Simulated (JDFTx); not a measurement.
**LiBr under changes of volume**

One of the cells (20.812 Å³/atom); the others are scaled copies at fixed shape and fractional positions:

```
Br Li
1.0
     0.00000    2.75065    2.75065
     2.75065    0.00000    2.75065
     2.75065    2.75065    0.00000
Br Li
1 1
Direct
  0.50000 0.50000 0.50000
  0.00000 0.00000 0.00000
```

- Program: JDFTx 1.7.0 (patched build)
- Functional: PBEsol
- Potentials or basis: PseudoDojo-SR-PBEsol-0.4.1-standard with smoothed tails
- Cutoff: 1007 eV
- Density cutoff: 8055 eV
- k mesh: 8 × 8 × 8
- Occupations: fermi-dirac, width 0.05 eV
- Spin: no spin polarisation

```tsv
volume (Å³/atom)	energy over the lowest point (meV/atom)	pressure (GPa)	gap on the mesh (eV)
19.563	?	?	?
19.979	0.00	-0.3	4.94
20.395	1.41	-0.8	4.85
20.812	4.17	-1.3	4.77
21.228	8.11	-1.7	4.68
21.644	13.12	-2.1	4.60
22.060	19.08	-2.5	4.53
```

Task: What does the run at 19.563 Å³/atom give?

Result: Energy over the lowest point 0.08 meV/atom; pressure 0.3 GPa; gap on the mesh 5.04 eV.

Worked out: A Birch-Murnaghan fit of order 3 (a polynomial in V^(-2/3)) to the other rows has its minimum at 19.79 Å³/atom, just outside them, with B0 = V·E''(V) = 29 GPa and B' = 4.4. It gives 0.08 meV/atom at 19.563 Å³/atom, against the run's 0.08, and -dE/dV = 0.3 GPa, against 0.3. A straight line through the other rows of the gap, of slope -4.17 eV per unit of ln V (its deformation potential), extrapolates to 5.03 eV, against the run's 5.04.

Energies are extrapolated to zero smearing.

Spin-orbit coupling on Br is left out.

Timing: 7 timed runs behind this (PBEsol equation of state; inputs of 2 atoms) took 23 to 37 s of wall time each (median 35 s), on 2 threads of Arm Neoverse V1. Launch command: `jdftx -c 2 -i LiBr.in -o LiBr.out`. The hosts were shared with other jobs, which can slow a run.
